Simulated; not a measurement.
## ZnIr under strains and displacements

Method: DFT PBEsol, scalar-relativistic, plane waves, PAW.

Settings: cutoff 420 eV, Γ-centred mesh 15×15×10 on the computed 2-atom cell, Gaussian smearing of 0.10 eV; no spin polarisation.

Reference cell:

```xyz
2
Lattice="2.7772 0.0000 0.0000 -1.3886 2.4051 0.0000 0.0000 0.0000 4.1639" Properties=species:S:1:pos:R:3 pbc="T T T"
Zn    1.3886    0.8017    2.0819
Ir    0.0000    0.0000    0.0000
```

Each variant moves atoms of this cell by the vectors given, if any (Å), and then applies a symmetric strain (tensor components, Cartesian axes). The reference cell isn't relaxed at this level. Energies are per atom at zero smearing, counted from the lowest variant. Pressure is positive in compression.

1. no strain; moves: Zn1 (0.059, 0.069, 0.119)
2. no strain; moves: Zn1 (-0.245, 0.221, -0.178)
3. no strain; moves: Zn1 (0.375, 0.000, 0.000)

Question: Order the variants by energy, lowest first.

Answer: 1 (0.0 meV/atom), 3 (44.8 meV/atom), 2 (113.8 meV/atom).

Question: Order them by pressure, highest first.

Answer: 2 (3.27 GPa), 3 (-0.16 GPa), 1 (-1.53 GPa).

Spin–orbit coupling is left out, which can shift energies with elements as heavy as these.

Cost: 3 timed runs behind this (PBEsol single point; inputs of 2 atoms) needed 17 to 39 s of wall time each, on one thread (processor not recorded). Launch command: `dft run input.yaml --threads 1 --pin off --max-ram 1331MiB --backend cpu --events-out ev --progress --plain --runs-dir out`. The program was a development build.
